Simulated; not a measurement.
## Convergence of TaRe with the k-point mesh

These are results of DFT PBE, scalar-relativistic, plane waves, PAW, not measurements.

```
CELL_PARAMETERS angstrom
1.61772 -2.26046 0.01211
1.60274 2.25001 0.00193
0.01953 -0.00988 4.51150
ATOMIC_POSITIONS crystal
Ta 0.52324 0.50269 0.53612
Re 0.04880 0.99123 0.97766
```

- plane-wave cutoff: 420 eV
- occupation rule: Gaussian smearing, 0.1 eV
- spin treatment: unpolarised

The atoms stay fixed while the k-point mesh is varied. ΔE is the energy extrapolated to zero smearing, less that of the reference run (12×12×6). The cell was strained and its atoms displaced at random, so that forces don't vanish. The meshes are Γ-centred. Spin–orbit coupling is left out. Pressure is positive in compression.

Tried: 1×1×1, 4×4×2, 6×6×4, 8×8×4, 12×12×6. From which k-point mesh on does the energy per atom stay within 100, 10 and 1 meV of the reference?

4×4×2 for 100 meV, 8×8×4 for 10 meV, none but the reference for 1 meV. The reference itself isn't shown to be converged. At 8×8×4, where the energy is within 10 meV, force components still miss by up to 0.060 eV/Å, where the largest force is 3.523 eV/Å.

```
   mesh  ΔE (meV/atom) P (GPa) largest change of a force component (eV/Å) irreducible points
  1×1×1           -834    28.41                                       6.779                   1
  4×4×2          -52.9     7.62                                       0.206                  20
  6×6×4          -13.1     9.67                                       0.046                  76
  8×8×4          -4.90     9.86                                       0.060                 132
12×12×6           0.00     9.77                                       0.000                 436
```

Timing: 5 timed runs behind this (PBE single point; inputs of 2 atoms) took 0.38 to 4.8 s of wall time each (median 1.1 s), on 2 threads (processor not recorded). The program was a development build.
